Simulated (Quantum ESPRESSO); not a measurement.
# TiSi (Cmmm) in Quantum ESPRESSO: further runs

The runs below take TiSi through phonons, with PBEsol, PBE, LDA.

All numbers are computed with Quantum ESPRESSO 7.5; they aren't measurements. Logs are shortened: lines on timing, memory, paths and dates and some standing lists are left out, and cuts for length are marked.

## Step 1: Starting point

Symmetry: Cmmm, No. 65, orthorhombic system. The conventional cell has a = 3.632 Å, b = 4.235 Å, c = 3.804 Å, α = 90.00°, β = 90.00°, γ = 90.00°. Around Ti (site symmetry mmm) lie 8 Si at 2.63 to 2.85 Å and 4 Ti at 2.79 Å. Si (site symmetry mmm) has 8 Ti at 2.63 to 2.85 Å and 4 Si at 2.79 Å as nearest neighbours.

The cell comes from a database or a generator and needn't be the stable form of this composition.

## Step 2: Phonons, PBEsol

pw.in reads:

```
&CONTROL
  calculation = 'scf'
  prefix = 'pwscf'
  outdir = './tmp'
  pseudo_dir = './pseudo'
  tprnfor = .true.
  tstress = .true.
  disk_io = 'low'
/
&SYSTEM
  ibrav = 0
  celldm(1) = 8
  nat = 2
  ntyp = 2
  ecutwfc = 45
  ecutrho = 360
  nbnd = 14
  occupations = 'smearing'
  smearing = 'mv'
  degauss = 0.01999163
/
&ELECTRONS
  conv_thr = 4d-10
  electron_maxstep = 120
  mixing_beta = 0.5
/
ATOMIC_SPECIES
Ti    47.8670 ti_pbesol_v1.4.uspp.F.UPF
Si    28.0850 si_pbesol_v1.uspp.F.UPF
CELL_PARAMETERS alat
  0.4290098766963  -0.5002161743668   0.0000000000000
  0.4290098766963   0.5002161743668   0.0000000000000
  0.0000000000000   0.0000000000000   0.8985491820190
ATOMIC_POSITIONS crystal
Ti     0.5000000000    0.5000000000    0.0000000000
Si     0.0000000000    0.0000000000    0.5000000000
K_POINTS automatic
10 10 7 0 0 0
```

relax.in reads:

```
&CONTROL
  calculation = 'vc-relax'
  prefix = 'pwscf'
  outdir = './tmp'
  pseudo_dir = './pseudo'
  tprnfor = .true.
  tstress = .true.
  disk_io = 'low'
  nstep = 40
  forc_conv_thr = 0.0001
  etot_conv_thr = 1d-06
/
&SYSTEM
  ibrav = 0
  celldm(1) = 8
  nat = 2
  ntyp = 2
  ecutwfc = 45
  ecutrho = 360
  nbnd = 14
  occupations = 'smearing'
  smearing = 'mv'
  degauss = 0.01999163
/
&ELECTRONS
  conv_thr = 4d-10
  electron_maxstep = 120
  mixing_beta = 0.5
/
&IONS
  ion_dynamics = 'bfgs'
/
&CELL
  cell_dynamics = 'bfgs'
  press = 0
  press_conv_thr = 0.2
/
ATOMIC_SPECIES
Ti    47.8670 ti_pbesol_v1.4.uspp.F.UPF
Si    28.0850 si_pbesol_v1.uspp.F.UPF
CELL_PARAMETERS alat
  0.4290098766963  -0.5002161743668   0.0000000000000
  0.4290098766963   0.5002161743668   0.0000000000000
  0.0000000000000   0.0000000000000   0.8985491820190
ATOMIC_POSITIONS crystal
Ti     0.5000000000    0.5000000000    0.0000000000
Si     0.0000000000    0.0000000000    0.5000000000
K_POINTS automatic
10 10 7 0 0 0
```

scf2.in reads:

```
&CONTROL
  calculation = 'scf'
  prefix = 'pwscf'
  outdir = './tmp'
  pseudo_dir = './pseudo'
  tprnfor = .true.
  tstress = .true.
  disk_io = 'low'
/
&SYSTEM
  ibrav = 0
  celldm(1) = 8
  nat = 2
  ntyp = 2
  ecutwfc = 45
  ecutrho = 360
  nbnd = 14
  occupations = 'smearing'
  smearing = 'mv'
  degauss = 0.01999163
/
&ELECTRONS
  conv_thr = 1d-13
  electron_maxstep = 120
  mixing_beta = 0.5
  startingpot = 'file'
  startingwfc = 'file'
/
ATOMIC_SPECIES
Ti    47.8670 ti_pbesol_v1.4.uspp.F.UPF
Si    28.0850 si_pbesol_v1.uspp.F.UPF
CELL_PARAMETERS alat
  0.4252099180132  -0.4869707977603   0.0000000000000
  0.4252099180132   0.4869707977603   0.0000000000000
  0.0000000000000   0.0000000000000   0.8978626472817
ATOMIC_POSITIONS crystal
Ti     0.5000000000    0.5000000000    0.0000000000
Si     0.0000000000    0.0000000000    0.5000000000
K_POINTS automatic
10 10 7 0 0 0
```

ph.in reads:

```
phonons of TiSi
&INPUTPH
  prefix = 'pwscf'
  outdir = './tmp'
  tr2_ph = 1d-18
  fildyn = 'dyn'
  niter_ph = 90
  alpha_mix(1) = 0.4
/
0.0000000000 0.0000000000 0.0000000000
```

dynmat.in reads:

```
&INPUT
  fildyn = 'dyn'
  asr = 'crystal'
  filout = 'dynmat.disp'
  fileig = 'dynmat.eig'
/
```

Potentials or basis: GBRV 1.5 PBEsol.

Launch:

```sh
$ OMP_NUM_THREADS=1 pw.x -in pw.in > pw.out
$ OMP_NUM_THREADS=1 pw.x -in relax.in > relax.out
$ OMP_NUM_THREADS=1 pw.x -in scf2.in > scf2.out
$ OMP_NUM_THREADS=1 ph.x -in ph.in > ph.out
$ OMP_NUM_THREADS=1 dynmat.x -in dynmat.in > dynmat.out
```

pw.out:

```text
This program is part of the open-source Quantum ESPRESSO suite
     for quantum simulation of materials; please cite
         "P. Giannozzi et al., J. Phys.:Condens. Matter 21 395502 (2009);
         "P. Giannozzi et al., J. Phys.:Condens. Matter 29 465901 (2017);
         "P. Giannozzi et al., J. Chem. Phys. 152 154105 (2020);
     in publications or presentations arising from this work. More details at

     Message from routine setup:
     using ibrav=0 with symmetry is DISCOURAGED, use correct ibrav instead

     G-vector sticks info
     --------------------
     sticks:   dense  smooth     PW     G-vecs:    dense   smooth      PW
     Sum         781     399    133                22771     8065    1541

     Using Slab Decomposition

     bravais-lattice index     =            0
     lattice parameter (alat)  =       8.0000  a.u.
     unit-cell volume          =     197.4544 (a.u.)^3
     number of atoms/cell      =            2
     number of atomic types    =            2
     number of electrons       =        16.00
     number of Kohn-Sham states=           14
     kinetic-energy cutoff     =      45.0000  Ry
     charge density cutoff     =     360.0000  Ry
     scf convergence threshold =      4.0E-10
     mixing beta               =       0.5000
     number of iterations used =            8  plain     mixing
     Exchange-correlation= SLA  PW   PSX  PSC
                           (   1   4  10   8   0   0   0)

     celldm(1)=   8.000000  celldm(2)=   0.000000  celldm(3)=   0.000000
     celldm(4)=   0.000000  celldm(5)=   0.000000  celldm(6)=   0.000000

     crystal axes: (cart. coord. in units of alat)
               a(1) = (   0.429010  -0.500216   0.000000 )
               a(2) = (   0.429010   0.500216   0.000000 )
               a(3) = (   0.000000   0.000000   0.898549 )

     reciprocal axes: (cart. coord. in units 2 pi/alat)
               b(1) = (  1.165474 -0.999568  0.000000 )
               b(2) = (  1.165474  0.999568 -0.000000 )
               b(3) = ( -0.000000  0.000000  1.112905 )

     PseudoPot. # 1 for Ti read from file:
     ti_pbesol_v1.4.uspp.F.UPF
     Pseudo is Ultrasoft + core correction, Zval = 12.0
     Generated by new atomic code, or converted to UPF format
     Using radial grid of  851 points,  6 beta functions with:
                l(1) =   0
                l(2) =   0
                l(3) =   1
                l(4) =   1
                l(5) =   2
                l(6) =   2
     Q(r) pseudized with  6 coefficients,  rinner =    1.000   1.000   1.000
                                                       1.000   1.000

     PseudoPot. # 2 for Si read from file:
     si_pbesol_v1.uspp.F.UPF
     Pseudo is Ultrasoft + core correction, Zval =  4.0
     Generated by new atomic code, or converted to UPF format
     Using radial grid of  899 points,  6 beta functions with:
                l(1) =   0
                l(2) =   0
                l(3) =   1
                l(4) =   1
                l(5) =   2
                l(6) =   2
     Q(r) pseudized with  8 coefficients,  rinner =    0.900   0.900   0.900
                                                       0.900   0.900

     atomic species   valence    mass     pseudopotential
     Ti               12.00    47.86700     Ti( 1.00)
     Si                4.00    28.08500     Si( 1.00)

      8 Sym. Ops., with inversion, found

   Cartesian axes

     site n.     atom                  positions (alat units)
         1        Ti     tau(   1) = (   0.4290099   0.0000000   0.0000000  )
         2        Si     tau(   2) = (   0.0000000   0.0000000   0.4492746  )

     number of k points=   124  Marzari-Vanderbilt smearing, width (Ry)=  0.0200

     Number of k-points >= 100: set verbosity='high' to print them.

     Dense  grid:    22771 G-vectors     FFT dimensions: (  32,  32,  45)

     Smooth grid:     8065 G-vectors     FFT dimensions: (  24,  24,  32)

     Check: negative core charge=   -0.000009

     Initial potential from superposition of free atoms

     starting charge      14.9993, renormalised to      16.0000

     negative rho (up, down):  9.307E-04 0.000E+00
     Starting wfcs are   14 randomized atomic wfcs

     Self-consistent Calculation

     iteration #  1     ecut=    45.00 Ry     beta= 0.50
     Davidson diagonalization with overlap
     ethr =  1.00E-02,  avg # of iterations =  3.7

     negative rho (up, down):  9.223E-04 0.000E+00

     total energy              =    -128.67769895 Ry
     estimated scf accuracy    <       0.34580588 Ry

     iteration #  2     ecut=    45.00 Ry     beta= 0.50
     Davidson diagonalization with overlap
     ethr =  2.16E-03,  avg # of iterations =  2.4

     negative rho (up, down):  7.944E-04 0.000E+00

     total energy              =    -128.72531687 Ry
     estimated scf accuracy    <       0.34647456 Ry

     iteration #  3     ecut=    45.00 Ry     beta= 0.50
     Davidson diagonalization with overlap
     ethr =  2.16E-03,  avg # of iterations =  1.5

     negative rho (up, down):  7.302E-04 0.000E+00

     total energy              =    -128.79315342 Ry
     estimated scf accuracy    <       0.01278221 Ry

     iteration #  4     ecut=    45.00 Ry     beta= 0.50
     Davidson diagonalization with overlap
     ethr =  7.99E-05,  avg # of iterations =  2.7

     negative rho (up, down):  6.859E-04 0.000E+00

     total energy              =    -128.79559534 Ry
     estimated scf accuracy    <       0.00018097 Ry

     iteration #  5     ecut=    45.00 Ry     beta= 0.50
     Davidson diagonalization with overlap
     ethr =  1.13E-06,  avg # of iterations =  4.3

     negative rho (up, down):  6.705E-04 0.000E+00

     total energy              =    -128.79563822 Ry
     estimated scf accuracy    <       0.00001201 Ry

     iteration #  6     ecut=    45.00 Ry     beta= 0.50
     Davidson diagonalization with overlap
     ethr =  7.51E-08,  avg # of iterations =  2.1

     negative rho (up, down):  6.690E-04 0.000E+00

     total energy              =    -128.79563968 Ry
     estimated scf accuracy    <       0.00000032 Ry

     iteration #  7     ecut=    45.00 Ry     beta= 0.50
     Davidson diagonalization with overlap
     ethr =  2.02E-09,  avg # of iterations =  3.1

     negative rho (up, down):  6.689E-04 0.000E+00

     total energy              =    -128.79563984 Ry
     estimated scf accuracy    <       0.00000001 Ry

     iteration #  8     ecut=    45.00 Ry     beta= 0.50
     Davidson diagonalization with overlap
     ethr =  7.71E-11,  avg # of iterations =  2.8

     negative rho (up, down):  6.689E-04 0.000E+00

     total energy              =    -128.79563985 Ry
     estimated scf accuracy    <          2.5E-09 Ry

     iteration #  9     ecut=    45.00 Ry     beta= 0.50
     Davidson diagonalization with overlap
     ethr =  1.54E-11,  avg # of iterations =  2.0

     negative rho (up, down):  6.689E-04 0.000E+00

     End of self-consistent calculation

     Number of k-points >= 100: set verbosity='high' to print the bands.

     the Fermi energy is    13.2227 ev

!    total energy              =    -128.79563985 Ry
     estimated scf accuracy    <          1.6E-10 Ry
     smearing contrib. (-TS)   =       0.00039819 Ry
     internal energy E=F+TS    =    -128.79603803 Ry

     The total energy is F=E-TS. E is the sum of the following terms:
     one-electron contribution =     -46.36222575 Ry
     hartree contribution      =      29.95789259 Ry
     xc contribution           =     -22.31636319 Ry
     ewald contribution        =     -90.07534169 Ry

     convergence has been achieved in   9 iterations

     negative rho (up, down):  6.689E-04 0.000E+00

     Forces acting on atoms (cartesian axes, Ry/au):

     atom    1 type  1   force =     0.00000000    0.00000000    0.00000000
     atom    2 type  2   force =     0.00000000    0.00000000    0.00000000

     Total force =     0.000000     Total SCF correction =     0.000000

     Computing stress (Cartesian axis) and pressure

     negative rho (up, down):  6.689E-04 0.000E+00
          total   stress  (Ry/bohr**3)                   (kbar)     P=      -44.04
  -0.00032070  -0.00000000   0.00000000          -47.18       -0.00        0.00
  -0.00000000  -0.00030776   0.00000000           -0.00      -45.27        0.00
   0.00000000   0.00000000  -0.00026965            0.00        0.00      -39.67

=------------------------------------------------------------------------------=
   JOB DONE.
=------------------------------------------------------------------------------=
```

Run time: 7.7 min. Hardware: 1 thread of Arm Neoverse V2, shared host; peak memory 0.13 GiB.

What came out:

| Quantity | Value |
| --- | --- |
| Free energy | -1752.3693 eV |
| Relaxed volume | 14.11 Å³/atom |
| Relaxed cell | a = 2.737 Å, b = 2.737 Å, c = 3.801 Å, α = 90.00°, β = 90.00°, γ = 97.75° |
| Space group after relaxing (to 0.05 Å) | Cmmm (No. 65) |
| Pressure after relaxing | 0.0 GPa |
| Band gap on the k mesh | none (metal or under the smearing width) |
| Highest phonon frequency at Γ | 365 cm⁻¹ |

Step by step:
| step | energy change (eV) | largest force (eV/Å) | pressure (GPa) | volume (Å³) |
| --- | --- | --- | --- | --- |
| 1 | 0.0000 | 0.0000 | -4.40 | 29.26 |
| 2 | -0.0120 | 0.0000 | -1.39 | 28.61 |
| 3 | -0.0138 | 0.0000 | 0.11 | 28.29 |
| 4 | -0.0143 | 0.0000 | 0.25 | 28.25 |
| 5 | -0.0148 | 0.0000 | 0.24 | 28.23 |
| 6 | -0.0153 | 0.0000 | 0.13 | 28.21 |
| 7 | -0.0154 | 0.0000 | 0.02 | 28.21 |
| 8 | -0.0154 | 0.0000 | -0.01 | 28.21 |
| 9 | -0.0154 | 0.0000 | -0.02 | 28.21 |
| 10 | -0.0154 | 0.0000 | -0.01 | 28.21 |

Final structure:
```
Ti Si
1.0
     1.80009   -2.06155    0.00000
     1.80009    2.06155    0.00000
     0.00000    0.00000    3.80103
Ti Si
1 1
Direct
  0.50000 0.50000 0.00000
  0.00000 0.00000 0.50000
```

Levels at points of the mesh, in eV from the Fermi level:
| k point | band 6 | band 7 | band 8 | band 9 | band 10 | band 11 |
| --- | --- | --- | --- | --- | --- | --- |
| (0.00, 0.00, 0.00) | -2.56 | -1.84 | -1.22 | 1.82 | 2.44 | 3.18 |
| (0.00, -0.50, 0.00) | -6.52 | -3.04 | -0.83 | 1.72 | 2.51 | 4.52 |
| (-0.50, -0.50, 0.00) | -3.71 | -1.64 | -1.32 | -0.96 | -0.41 | 2.96 |

Phonon frequencies in cm⁻¹ (negative: imaginary):
| q point | frequencies |
| --- | --- |
| (0.000, 0.000, 0.000) | -14 -14 -14 139 311 365 |

Optical modes at Γ, degenerate ones joined:
| cm⁻¹ | components | symmetry | active in |
| --- | --- | --- | --- |
| 139 | 1 | B3u | IR |
| 311 | 1 | B2u | IR |
| 365 | 1 | B1u | IR |

Caveat: the mesh is thin for the phonons of a metal.

## Step 3: Phonons, PBE

Changes to pw.in since step 2:

```diff
@@ -19,3 +19,3 @@
   smearing = 'mv'
-  degauss = 0.01999163
+  degauss = 0.01469973
 /
@@ -27,4 +27,4 @@
 ATOMIC_SPECIES
-Ti    47.8670 ti_pbesol_v1.4.uspp.F.UPF
-Si    28.0850 si_pbesol_v1.uspp.F.UPF
+Ti    47.8670 ti_pbe_v1.4.uspp.F.UPF
+Si    28.0850 si_pbe_v1.uspp.F.UPF
 CELL_PARAMETERS alat
```

Changes to relax.in since step 2:

```diff
@@ -22,3 +22,3 @@
   smearing = 'mv'
-  degauss = 0.01999163
+  degauss = 0.01469973
 /
@@ -38,4 +38,4 @@
 ATOMIC_SPECIES
-Ti    47.8670 ti_pbesol_v1.4.uspp.F.UPF
-Si    28.0850 si_pbesol_v1.uspp.F.UPF
+Ti    47.8670 ti_pbe_v1.4.uspp.F.UPF
+Si    28.0850 si_pbe_v1.uspp.F.UPF
 CELL_PARAMETERS alat
```

Changes to scf2.in since step 2:

```diff
@@ -19,3 +19,3 @@
   smearing = 'mv'
-  degauss = 0.01999163
+  degauss = 0.01469973
 /
@@ -29,8 +29,8 @@
 ATOMIC_SPECIES
-Ti    47.8670 ti_pbesol_v1.4.uspp.F.UPF
-Si    28.0850 si_pbesol_v1.uspp.F.UPF
+Ti    47.8670 ti_pbe_v1.4.uspp.F.UPF
+Si    28.0850 si_pbe_v1.uspp.F.UPF
 CELL_PARAMETERS alat
-  0.4252099180132  -0.4869707977603   0.0000000000000
-  0.4252099180132   0.4869707977603   0.0000000000000
-  0.0000000000000   0.0000000000000   0.8978626472817
+  0.4276904567589  -0.4996877838168   0.0000000000000
+  0.4276904567589   0.4996877838168   0.0000000000000
+  0.0000000000000   0.0000000000000   0.9017447264938
 ATOMIC_POSITIONS crystal
```

ph.in is that of step 2.

dynmat.in is that of step 2.

Potentials or basis: GBRV 1.5 PBE.

Launch:

```sh
$ OMP_NUM_THREADS=1 pw.x -in pw.in > pw.out
$ OMP_NUM_THREADS=1 pw.x -in relax.in > relax.out
$ OMP_NUM_THREADS=1 pw.x -in scf2.in > scf2.out
$ OMP_NUM_THREADS=1 ph.x -in ph.in > ph.out
$ OMP_NUM_THREADS=1 dynmat.x -in dynmat.in > dynmat.out
```

pw.out:

```text
This program is part of the open-source Quantum ESPRESSO suite
     for quantum simulation of materials; please cite
         "P. Giannozzi et al., J. Phys.:Condens. Matter 21 395502 (2009);
         "P. Giannozzi et al., J. Phys.:Condens. Matter 29 465901 (2017);
         "P. Giannozzi et al., J. Chem. Phys. 152 154105 (2020);
     in publications or presentations arising from this work. More details at

     Message from routine setup:
     using ibrav=0 with symmetry is DISCOURAGED, use correct ibrav instead

     G-vector sticks info
     --------------------
     sticks:   dense  smooth     PW     G-vecs:    dense   smooth      PW
     Sum         781     399    133                22771     8065    1541

     Using Slab Decomposition

     bravais-lattice index     =            0
     lattice parameter (alat)  =       8.0000  a.u.
     unit-cell volume          =     197.4544 (a.u.)^3
     number of atoms/cell      =            2
[... 87 lines left out ...]
     negative rho (up, down):  9.972E-04 0.000E+00
[... 76 lines left out ...]
     iteration # 10     ecut=    45.00 Ry     beta= 0.50
     Davidson diagonalization with overlap
     ethr =  6.94E-12,  avg # of iterations =  2.4

     negative rho (up, down):  7.427E-04 0.000E+00

     End of self-consistent calculation

     Number of k-points >= 100: set verbosity='high' to print the bands.

     the Fermi energy is    13.3198 ev

!    total energy              =    -128.92550549 Ry
     estimated scf accuracy    <          2.6E-12 Ry
     smearing contrib. (-TS)   =       0.00030419 Ry
     internal energy E=F+TS    =    -128.92580967 Ry

     The total energy is F=E-TS. E is the sum of the following terms:
     one-electron contribution =     -46.32451393 Ry
     hartree contribution      =      30.00018054 Ry
     xc contribution           =     -22.52613459 Ry
     ewald contribution        =     -90.07534169 Ry

     convergence has been achieved in  10 iterations

     negative rho (up, down):  7.427E-04 0.000E+00

     Forces acting on atoms (cartesian axes, Ry/au):

     atom    1 type  1   force =     0.00000000    0.00000000    0.00000000
     atom    2 type  2   force =     0.00000000    0.00000000    0.00000000

     Total force =     0.000000     Total SCF correction =     0.000000

     Computing stress (Cartesian axis) and pressure

     negative rho (up, down):  7.427E-04 0.000E+00
          total   stress  (Ry/bohr**3)                   (kbar)     P=       -0.04
  -0.00002357   0.00000000   0.00000000           -3.47        0.00        0.00
  -0.00000000  -0.00000590   0.00000000           -0.00       -0.87        0.00
   0.00000000   0.00000000   0.00002857            0.00        0.00        4.20

=------------------------------------------------------------------------------=
   JOB DONE.
=------------------------------------------------------------------------------=
```

It took 7 min on 1 thread of Arm Neoverse V2, shared host; peak memory 0.13 GiB.

Results:

```
Free energy                            : -1754.1211 eV
Relaxed volume                         : 14.62 Å³/atom
Relaxed cell                           : a = 2.784 Å, b = 2.784 Å, c = 3.817 Å, α = 90.00°, β = 90.00°, γ = 98.88°
Space group after relaxing (to 0.05 Å) : Cmmm (No. 65)
Pressure after relaxing                : 0.0 GPa
Band gap on the k mesh                 : none (metal or under the smearing width)
Highest phonon frequency at Γ          : 356 cm⁻¹
```

Step by step:
```tsv
step	energy change (eV)	largest force (eV/Å)	pressure (GPa)	volume (Å³)
1	0.0000	0.0000	0.00	29.26
2	-0.0001	0.0000	-0.02	29.26
3	-0.0002	0.0000	-0.01	29.25
4	-0.0002	0.0000	-0.01	29.25
5	-0.0002	0.0000	0.00	29.24
6	-0.0002	0.0000	0.00	29.24
```

Final structure:
```cif
data_structure
_symmetry_space_group_name_H-M 'P 1'
_symmetry_Int_Tables_number 1
_cell_length_a 2.7844
_cell_length_b 2.7844
_cell_length_c 3.8175
_cell_angle_alpha 90.000
_cell_angle_beta 90.000
_cell_angle_gamma 98.879
_cell_volume 29.24
loop_
_atom_site_label
_atom_site_type_symbol
_atom_site_fract_x
_atom_site_fract_y
_atom_site_fract_z
_atom_site_occupancy
Ti1 Ti 0.50000 0.50000 0.00000 1
Si1 Si 0.00000 0.00000 0.50000 1
```

Phonon frequencies in cm⁻¹ (negative: imaginary):
```tsv
q point	frequencies
(0.000, 0.000, 0.000)	-2 4 5 118 306 356
```

Optical modes at Γ, degenerate ones joined:
```tsv
cm⁻¹	components	symmetry	active in
118	1	B3u	IR
306	1	B2u	IR
356	1	B1u	IR
```

Caveat: the mesh is thin for the phonons of a metal.

[end of part 1 of 2]
